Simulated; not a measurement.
ZnO: moving Zn off its site

ZnO, P6_3mc, a = 3.249 Å, c = 5.204 Å (as given, not relaxed at this level: -1.1 GPa, forces to 0.03 eV/Å). The program: r2SCAN, PAW, 500 eV, Γ-centred 12×12×6 mesh on 4 atoms, Gaussian smearing 0.05 eV; no spin polarisation.

```xyz
4
Lattice="3.2494 0.0000 0.0000 -1.6247 2.8141 0.0000 0.0000 0.0000 5.2038" Properties=species:S:1:pos:R:3 pbc="T T T"
Zn    0.0000    1.8760    0.0000
Zn    1.6247    0.9380    2.6019
O     0.0000    1.8760    1.9884
O     1.6247    0.9380    4.5903
```

Atom 1 (Zn) moves by x along the unit vector (-0.506, -0.292, -0.811), with its periodic images; all else is held. y is the free energy of the cell over the start, F the force along the path summed over the moved atoms.

```tsv
x (Å)	y (meV)	F (eV/Å)
-0.2000	205.9	2.18
-0.1333	87.9	1.37
-0.0667	20.7	0.65
0.0000	0.0	-0.03
0.0333	6.4	-0.36
0.0667	24.0	-0.69
0.1000	?	?
0.1333	93.1	-1.39
0.1667	145.7	-1.76
0.2000	210.9	-2.15
```

Problem. Fit y = c1 x + c2 x² + c3 x³ to the energies of the other rows, give the force constant, and predict energy and force of the missing row.

Solution. Least squares on the rows shown. y = 23.433 x + 5182.9 x² − 296.91 x³. The force constant is 2 c2 = 10.4 eV/Å² (for all images moving together, not for a lone atom). The force −dy/dx at the missing row is -1.05 eV/Å (computed -1.04). At x = 0.1000 the fit asked for gives 53.9 meV. The run gave 52.8 meV, so the fit is 1.1 meV too high, within twice the rms miss on the fitted rows (1.1 meV).

Time and hardware: 10 of the runs behind this (r2SCAN single point; inputs of 4 atoms) needed 11 to 15 s of wall time each (median 13 s), on 2 threads of Arm Neoverse V1 or Intel Xeon 6975P-C (Granite Rapids). Launch command: `dft run input.yaml --threads 2 --pin off --max-ram 5120MiB --backend cpu --events-out ev --progress --plain --runs-dir out`. The hosts were shared with other jobs. The program was a development build.
